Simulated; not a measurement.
# AgI (F-43m): a series of runs

One crystal, AgI, is run at these levels: PBE; tasks: single point.

All numbers are computed with an electronic-structure code; they aren't measurements. Logs are shortened: lines on timing, memory, paths and dates and some standing lists are left out, and cuts for length are marked.

### Step 1. The crystal as given

It takes space group F-43m (No. 216, cubic). The conventional cell has a = 6.473 Å, b = 6.473 Å, c = 6.473 Å, α = 90.00°, β = 90.00°, γ = 90.00°. Around I (site symmetry -43m) lie 4 Ag at 2.80 Å. Around Ag (site symmetry -43m) lie 4 I at 2.80 Å.

Measurements of this composition are mostly on another form, of space group No. 229.

### Step 2. Single point, PBE, 31.87 Å³/atom (volume scaled by 0.94)

input.yaml

```yaml
crystal:
  lattice:
    - [0.0, 3.1704304409, 3.1704304409]
    - [3.1704304409, 0.0, 3.1704304409]
    - [3.1704304409, 3.1704304409, 0.0]
  atoms:
    - { symbol: I, position: [0.75, 0.75, 0.75] }
    - { symbol: Ag, position: [0.0, 0.0, 0.0] }
kpoints:
  mp_grid: { grid: [7, 7, 7] }
scf:
  occupations: { method: fermi_dirac, width: 0.05 }
hamiltonian:
  xc: pbe
  pseudopotentials: { kind: all_electron, lapw: { basis_error: 0.0005 } }
output:
  forces: true
  stress: true
  eigenvalues: true
```

Potentials or basis: all-electron LAPW, scalar-relativistic.

Launch:

```console
> dft run input.yaml --threads 1 --pin off --max-ram 3072MiB --backend cpu --events-out ev --progress --plain --runs-dir out
```

What it wrote:

```text
Warning: RAYON_NUM_THREADS=1 ignored (pool sized by the plan → 1); use --threads N
LAPW: plane waves up to 8.639 Å⁻¹, error target 5.0e-4 eV per atom; small_component_spin mean_spin; Ag in spheres of 1.385 Å, 29 of its electrons in bands, Dirac shells []; I in spheres of 1.361 Å, 25 of its electrons in bands, Dirac shells [] (how accurate: hamiltonian.pseudopotentials.lapw.basis_error, Limitations)
Engine: dft, x86_64-unknown-linux-gnu
Pseudopotentials: kind: all_electron
Pseudopotential: I, LAPW, valence charge 25, lapw/all_electron/scalar/gaussian/I, Koelling and Harmon's equation, gaussian nucleus
Pseudopotential: Ag, LAPW, valence charge 29, lapw/all_electron/scalar/gaussian/Ag, Koelling and Harmon's equation, gaussian nucleus
Functional definition: PBE
  parameter kappa = 0.804
  parameter beta = 0.06672455060314922
  exchange = pbe_x(kappa = kappa, mu = beta*pi^2/3)
  correlation = pbe_c(beta = beta)
Crystal: 2 atoms, lattice volume = 63.736 Å³
Basis set: ecut = 284.3219607491479 eV, 725 PW (Γ), exchange–correlation at level 2
Bands: 33, of which v1, the nominal top of the filled ones, is band 27 counted from 1 (26 counted from 0)
Symmetry: 24 space group operations
Space group: F-43m (ITA 216), of the structure as read, at distance tolerance 4.0e-5 Å
k-points: 20 of 343 (time reversal used)
Non-local potential: I, projectors of the file, none
Non-local potential: Ag, projectors of the file, none
Initial density: superposition of atomic densities (chi_scale 0.1, normalization cell, long waves kept (reshape's long-wave potential 0.00 eV rms))
Initial wavefunctions: plane waves of lowest kinetic energy (no species holds an atomic orbital)
Functional: x = pbe(κ = 0.804, μ = 0.2195149727645171), c = pbe(β = 0.06672455060314922)
iter 1 solved again at ethr=2.43e-4 eV; its pass at ethr=1.00e-1 eV (dr2=1.31e-1 eV) is discarded
SCF iter   1: F=—  HF=-338298.706318 eV  |F-HF|=—  |Δ(HF+E_count)|=         —  Δρ=1.22e-2  dr2=1.33e-1  ethr=2.43e-4  ⟨swp⟩=3.0  Hψ=4192  notcnv=0
preconditioner: auto → none  [insulator: Δε(μ)=1.162 eV  Ē_g=11.054 eV  σ=0.050 eV  W_gap=1.00  n_scr=14 (ndim 8)  ℏωp=19.7 eV  f_vac=0.282  D(μ)=0.00/eV (n_scr^D=0)  ε∞_Penn≈4.2]
SCF iter   2: F=—  HF=-338298.644481 eV  |F-HF|=—  |Δ(HF+E_count)|=   6.18e-2  Δρ=4.95e-3  dr2=2.35e-2  ethr=2.43e-4  ⟨swp⟩=2.6  Hψ=2015  notcnv=0
SCF iter   3: F=—  HF=-338298.608477 eV  |F-HF|=—  |Δ(HF+E_count)|=   3.60e-2  Δρ=3.12e-3  dr2=5.39e-3  ethr=4.35e-5  ⟨swp⟩=2.0  Hψ=2001  notcnv=0
iter 4 solved again at ethr=3.01e-7 eV; its pass at ethr=9.98e-6 eV (dr2=1.63e-4 eV) is discarded
SCF iter   4: F=—  HF=-338298.608936 eV  |F-HF|=—  |Δ(HF+E_count)|=         —  Δρ=5.05e-4  dr2=1.62e-4  ethr=3.01e-7  ⟨swp⟩=2.0  Hψ=3245  notcnv=0
the basis was enlarged: its passes take 83.9 KiB over the memory plan, 1 of 1 planned eigensolver slots
SCF iter   5: F=—  HF=-338298.609055 eV  |F-HF|=—  |Δ(HF+E_count)|=   1.19e-4  Δρ=7.81e-5  dr2=2.96e-6  ethr=3.00e-7  ⟨swp⟩=3.0  Hψ=1924  notcnv=0
SCF iter   6: F=—  HF=-338298.609062 eV  |F-HF|=—  |Δ(HF+E_count)|=   7.83e-6  Δρ=2.05e-5  dr2=3.36e-7  ethr=5.48e-9  ⟨swp⟩=3.0  Hψ=1998  notcnv=0
SCF iter   7: F=-338298.609063 eV  HF=-338298.609063 eV  |F-HF|=2.24e-8  |Δ(HF+E_count)|=   9.08e-7  Δρ=2.89e-6  dr2=6.85e-9  ethr=6.23e-10  ⟨swp⟩=3.0  Hψ=2043  notcnv=0
SCF 1 converged in 7 iterations: F = -338298.609063 eV  dr2 = 6.85e-9
SCF converged after 7 iterations
Free energy (F): -338298.609063 eV
Harris-Foulkes:  -338298.609063 eV  (|F-HF|=2.24e-8)
Internal energy: -338298.609063 eV  (E = F + TS)
E sigma→0 (E₀):  -338298.609063 eV
Entropy (-TS):   -0.000000 eV (-0.000 meV/atom)
Fermi energy:    10.023426 eV
--- Per-component energies (eV) ---
  E_band       = -5157.686170
  E_kinetic    = 356197.007104
  E_xc         = -9008.412525
  E_electrostatic = -685487.203642  (all electrons and nuclei)
  E_smearing   = -0.000000  (= −TS)
  E_closure    = 0.000000  (closes the sum)
  E_atoms      = -338293.963069  (free atoms, spherical and without spin; not in F)
  Σ components = -338298.609063   (vs F -338298.609063, Δ=0.00e0)
  Basis errors (estimates in eV, not in F): energy 2.3e-4 per atom: plane waves 2.1e-4 (1.2e-4 summed), levels above the bands 3.4e-77, relativity 2.0e-8, radial functions 2.0e-5, core shells 1.5e-8; eigenvalues (radial functions only) 5.3e-7; not estimated: angular momenta, meshes, grids; target (lapw.basis_error) 5.0e-4; muffin-tin radii Ag 1.385 Å, I 1.361 Å
--- Forces (eV/Å), atoms counted from 1 ---
  atom   1  I     -0.00000000     0.00000000     0.00000000
  atom   2  Ag     0.00000000    -0.00000000    -0.00000000
  max |Σ_I F_I| component: 6.48e-17 eV/Å
--- Stress (GPa, compression-positive) ---
        4.950672       0.000000      -0.000000
        0.000000       4.950672       0.000000
       -0.000000       0.000000       4.950672
  P = ⅓ Tr σ = 4.9507 GPa (49.507 kbar)
--- Band table (eV; the first three rows and the last of 20) ---
  k-point 0: bands = ["-344.7563", "-344.7563", "-344.7540", "-344.7540", "-344.7540", "-165.9729", "-112.9656", "-112.9656", "-112.9656", "-81.5569", "-45.0710", "-45.0710", "-45.0710", "-35.7633", "-35.7633", "-35.7633", "-35.7584", "-35.7584", "-3.9148", "4.6421", "4.6421", "4.6421", "5.9118", "5.9118", "9.3201", "9.3201", "9.3201", "10.6616", "14.9586", "14.9586", "14.9586", "18.2799", "19.5591"]
  k-point 1: bands = ["-344.7563", "-344.7563", "-344.7540", "-344.7540", "-344.7540", "-165.9729", "-112.9656", "-112.9656", "-112.9656", "-81.5569", "-45.0711", "-45.0710", "-45.0710", "-35.7634", "-35.7633", "-35.7633", "-35.7584", "-35.7584", "-3.8515", "4.6064", "4.6807", "4.6807", "5.9063", "5.9063", "8.3973", "9.1563", "9.1563", "11.4379", "14.7465", "15.1980", "15.1980", "18.7595", "18.7595"]
  k-point 2: bands = ["-344.7563", "-344.7563", "-344.7540", "-344.7540", "-344.7540", "-165.9729", "-112.9656", "-112.9656", "-112.9656", "-81.5569", "-45.0712", "-45.0710", "-45.0710", "-35.7636", "-35.7633", "-35.7633", "-35.7584", "-35.7584", "-3.7033", "4.5802", "4.7638", "4.7638", "5.9116", "5.9116", "7.1272", "8.8062", "8.8062", "12.0137", "15.2841", "15.4998", "15.4998", "18.5282", "18.7488"]
  k-point 19: bands = ["-344.7563", "-344.7563", "-344.7540", "-344.7540", "-344.7540", "-165.9729", "-112.9656", "-112.9656", "-112.9656", "-81.5569", "-45.0712", "-45.0712", "-45.0711", "-35.7638", "-35.7635", "-35.7633", "-35.7584", "-35.7583", "-3.4502", "4.6642", "4.9532", "5.1964", "5.8333", "6.0467", "6.3072", "6.9587", "7.6163", "13.8119", "14.5497", "15.9261", "16.7620", "18.8738", "20.2286"]
```

Wall time 9.1 s (1 thread of Intel Xeon 6975P-C (Granite Rapids), shared host); peak memory 0.35 GiB.

What came out:

```
Free energy            : -338298.6091 eV
Pressure               : 5.0 GPa
Band gap on the k mesh : 1.34 eV, direct
```

Caveat: spin-orbit coupling is left out, which moves the levels of the heavy elements.

### Step 3. Single point, PBE, 32.55 Å³/atom (volume scaled by 0.96)

input.yaml: that of step 2 with these lines changed.

```diff
@@ -2,5 +2,5 @@
   lattice:
-    - [0.0, 3.1704304409, 3.1704304409]
-    - [3.1704304409, 0.0, 3.1704304409]
-    - [3.1704304409, 3.1704304409, 0.0]
+    - [0.0, 3.1927581514, 3.1927581514]
+    - [3.1927581514, 0.0, 3.1927581514]
+    - [3.1927581514, 3.1927581514, 0.0]
   atoms:
```

Potentials or basis: all-electron LAPW, scalar-relativistic.

Launch:

```console
> dft run input.yaml --threads 1 --pin off --max-ram 3072MiB --backend cpu --events-out ev --progress --plain --runs-dir out
```

Run time: 9.1 s. Hardware: 1 thread of Intel Xeon 6975P-C (Granite Rapids), shared host; peak memory 0.35 GiB.

Results (log left out):

```
Free energy            : -338298.6466 eV
Pressure               : 3.9 GPa
Band gap on the k mesh : 1.34 eV, direct
```

Caveat: spin-orbit coupling is left out, which moves the levels of the heavy elements.

### Step 4. Single point, PBE, 33.22 Å³/atom (volume scaled by 0.98)

input.yaml: that of step 3 with these lines changed.

```diff
@@ -2,5 +2,5 @@
   lattice:
-    - [0.0, 3.1927581514, 3.1927581514]
-    - [3.1927581514, 0.0, 3.1927581514]
-    - [3.1927581514, 3.1927581514, 0.0]
+    - [0.0, 3.214777869, 3.214777869]
+    - [3.214777869, 0.0, 3.214777869]
+    - [3.214777869, 3.214777869, 0.0]
   atoms:
```

Launch:

```console
> dft run input.yaml --threads 1 --pin off --max-ram 3072MiB --backend cpu --events-out ev --progress --plain --runs-dir out
```

It took 9.1 s on 1 thread of Intel Xeon 6975P-C (Granite Rapids), shared host; peak memory 0.35 GiB.

Results (log left out):

```yaml
Free_energy: -338298.6760 eV
Pressure: 3.0 GPa
Band_gap_on_the_k_mesh: 1.34 eV, direct
```

Caveat: spin-orbit coupling is left out, which moves the levels of the heavy elements.

### Step 5. Single point, PBE, 33.90 Å³/atom

input.yaml: that of step 4 with these lines changed.

```diff
@@ -2,5 +2,5 @@
   lattice:
-    - [0.0, 3.214777869, 3.214777869]
-    - [3.214777869, 0.0, 3.214777869]
-    - [3.214777869, 3.214777869, 0.0]
+    - [0.0, 3.2365, 3.2365]
+    - [3.2365, 0.0, 3.2365]
+    - [3.2365, 3.2365, 0.0]
   atoms:
```

Launch:

```console
> dft run input.yaml --threads 1 --pin off --max-ram 3072MiB --backend cpu --events-out ev --progress --plain --runs-dir out
```

Run time: 9.9 s. Hardware: 1 thread of Intel Xeon 6975P-C (Granite Rapids), shared host; peak memory 0.35 GiB.

Results (log left out):

```
Free energy            : -338298.6983 eV
Pressure               : 2.2 GPa
Band gap on the k mesh : 1.34 eV, direct
```

Caveat: spin-orbit coupling is left out, which moves the levels of the heavy elements.

### Step 6. Single point, PBE, 34.58 Å³/atom (volume scaled by 1.02)

input.yaml: that of step 5 with these lines changed.

```diff
@@ -2,5 +2,5 @@
   lattice:
-    - [0.0, 3.2365, 3.2365]
-    - [3.2365, 0.0, 3.2365]
-    - [3.2365, 3.2365, 0.0]
+    - [0.0, 3.2579343995, 3.2579343995]
+    - [3.2579343995, 0.0, 3.2579343995]
+    - [3.2579343995, 3.2579343995, 0.0]
   atoms:
```

Potentials or basis: all-electron LAPW, scalar-relativistic.

Launch:

```console
> dft run input.yaml --threads 1 --pin off --max-ram 3072MiB --backend cpu --events-out ev --progress --plain --runs-dir out
```

Wall time 8.2 s (1 thread of Intel Xeon 6975P-C (Granite Rapids), shared host); peak memory 0.34 GiB.

Results (log left out):

* Free energy: -338298.7143 eV
* Pressure: 1.5 GPa
* Band gap on the k mesh: 1.34 eV, direct

Caveat: spin-orbit coupling is left out, which moves the levels of the heavy elements.

### Step 7. Single point, PBE, 35.26 Å³/atom (volume scaled by 1.04)

input.yaml: that of step 6 with these lines changed.

```diff
@@ -2,5 +2,5 @@
   lattice:
-    - [0.0, 3.2579343995, 3.2579343995]
-    - [3.2579343995, 0.0, 3.2579343995]
-    - [3.2579343995, 3.2579343995, 0.0]
+    - [0.0, 3.2790904105, 3.2790904105]
+    - [3.2790904105, 0.0, 3.2790904105]
+    - [3.2790904105, 3.2790904105, 0.0]
   atoms:
```

Launch:

```console
> dft run input.yaml --threads 1 --pin off --max-ram 3072MiB --backend cpu --events-out ev --progress --plain --runs-dir out
```

Run time: 7.3 s. Hardware: 1 thread of Intel Xeon 6975P-C (Granite Rapids), shared host; peak memory 0.34 GiB.

It converged, with:

| Item | Value |
| --- | --- |
| Free energy | -338298.7246 eV |
| Pressure | 0.9 GPa |
| Band gap on the k mesh | 1.34 eV, direct |

Caveat: spin-orbit coupling is left out, which moves the levels of the heavy elements.

### Step 8. Single point, PBE, 35.94 Å³/atom (volume scaled by 1.06)

input.yaml: that of step 7 with these lines changed.

```diff
@@ -2,5 +2,5 @@
   lattice:
-    - [0.0, 3.2790904105, 3.2790904105]
-    - [3.2790904105, 0.0, 3.2790904105]
-    - [3.2790904105, 3.2790904105, 0.0]
+    - [0.0, 3.2999768998, 3.2999768998]
+    - [3.2999768998, 0.0, 3.2999768998]
+    - [3.2999768998, 3.2999768998, 0.0]
   atoms:
```

Launch:

```console
> dft run input.yaml --threads 1 --pin off --max-ram 3072MiB --backend cpu --events-out ev --progress --plain --runs-dir out
```

Wall time 7.8 s (1 thread of Intel Xeon 6975P-C (Granite Rapids), shared host); peak memory 0.33 GiB.

The run converged. Its results:

```yaml
Free_energy: -338298.7299 eV
Pressure: 0.4 GPa
Band_gap_on_the_k_mesh: 1.34 eV, direct
```

Caveat: spin-orbit coupling is left out, which moves the levels of the heavy elements.
